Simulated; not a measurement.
# TiBi2O5: Electric field gradients

The cell is a Materials Project structure (computed, not necessarily an observed phase), atoms as given.

Space group Cmc2_1 (No. 36); a = 15.8474, b = 5.5821, c = 5.5181 Å.

| site | Wyckoff | site symmetry | x | y | z |
| --- | --- | --- | --- | --- | --- |
| Ti | 4a | m.. | 0.5000 | 0.3089 | 0.7695 |
| Bi | 8b | 1 | 0.6699 | 0.7890 | 0.7331 |
| O7 | 8b | 1 | 0.5952 | 0.1500 | 0.8415 |
| O9 | 8b | 1 | 0.7495 | 0.9809 | 0.0115 |
| O15 | 4a | m.. | 0.5000 | 0.5882 | 0.9495 |

One atom of each set is listed; the run and its k-mesh use a cell of 16 atoms with edges of 8.40, 8.40, 5.52 Å.

All values are calculated (DFT, PBE, plane waves and PAW, scalar-relativistic, 420 eV cutoff, Γ-centred 4×4×4 k-points, Fermi–Dirac smearing 0.02 eV), not measured.

V_zz is the principal component of the electric field gradient with the largest magnitude, η = (V_xx − V_yy)/V_zz and C_Q = eQV_zz/h. ν_Q = 3|C_Q|/[2I(2I − 1)].

Ti-47: I = 5/2, Q = 302.0 mb; Bi-209: I = 9/2, Q = -516.0 mb; ¹⁷O: I = 5/2, Q = -25.58 mb. Quadrupole moments are those of Pyykkö's year-2017 table.

**Question.** Give the quadrupolar parameters of the distinct sites.

**Answer.** 

```tsv
site	atoms	first shell	C_Q (MHz)	η	ν_Q (MHz)
Ti	2	4 O at 1.79–1.86 Å	29.6	0.72	4.44
Bi	4	6 O at 2.18–2.64 Å	439	0.60	18.3
O7	4	1 Ti at 1.79 Å; also 2 Bi at 2.41–2.49 Å	1.59	0.69	0.238
O9	4	4 Bi at 2.18–2.64 Å	2.31	0.94	0.346
O15	2	2 Ti at 1.85–1.86 Å, angle 141°; also 2 Bi at 3.15 Å	-0.762	0.45	0.114
```

At O15 V_zz runs parallel to the line that joins its two neighbours (within 2°).

Spin–orbit coupling is left out, which by the program's warning shifts gradients at and beside heavy atoms such as Bi by some per cent, and by up to a factor of two. Where η is near 1 the sign of V_zz means little.

Timing: the run behind this (16 atoms in its input) needed 59 s of wall time on one thread of Intel Xeon Platinum 8259CL (Skylake/Cascade Lake). Launch command: `dft run input.yaml --threads 1 --pin off --max-ram 2560MiB --backend cpu --events-out ev --progress --plain --runs-dir out`. The host was shared, and the program was a development build.
